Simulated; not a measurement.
## RbMgF$_{3}$: tetragonal deformation path

Theory: DFT LDA, scalar-relativistic, plane waves, PAW. Cutoff 420 eV, Γ-centred 6×6×6 k-points, Gaussian smearing of 0.05 eV. No spin polarisation. Energies are free energies at this smearing, counted from the undisturbed cell; pressure is positive in compression.

Reference structure (as given, not relaxed at this level; it stands at -4.3 GPa, and it needn't be the usual structure):

```
Rb Mg F
1.0
     4.05693    0.00000    0.00000
     0.00000    4.05693    0.00000
     0.00000    0.00000    4.05693
Rb Mg F
1 1 3
Direct
  0.00000 0.00000 0.00000
  0.50000 0.50000 0.50000
  0.00000 0.50000 0.50000
  0.50000 0.00000 0.50000
  0.50000 0.50000 0.00000
```

At fixed volume and fractional coordinates, lengths along (0.000, 0.000, 1.000) are scaled against those across it; ρ is that ratio over its starting value.

ρ, ΔE (meV/atom) and a bar:
```
    0.650      777.4 ##############################
    0.707      428.1 #################
    0.780      184.3 #######
    0.850       68.8 ###
    0.920       16.3 #
    0.960        3.7
    1.000        0.0
    1.050        4.9
    1.100       18.1 #
    1.200       63.9 ##
    1.300      131.4 #####
    1.414      233.2 #########
    1.500      327.5 #############
```

Symmetry holds off the tilts and polar distortions that many cubic perovskites undergo.

Timing: 13 of the runs behind this (LDA single point; inputs of 5 atoms) needed 1.8 to 3 s of wall time each (median 2.9 s), on one thread (processor not recorded). The program was a development build.
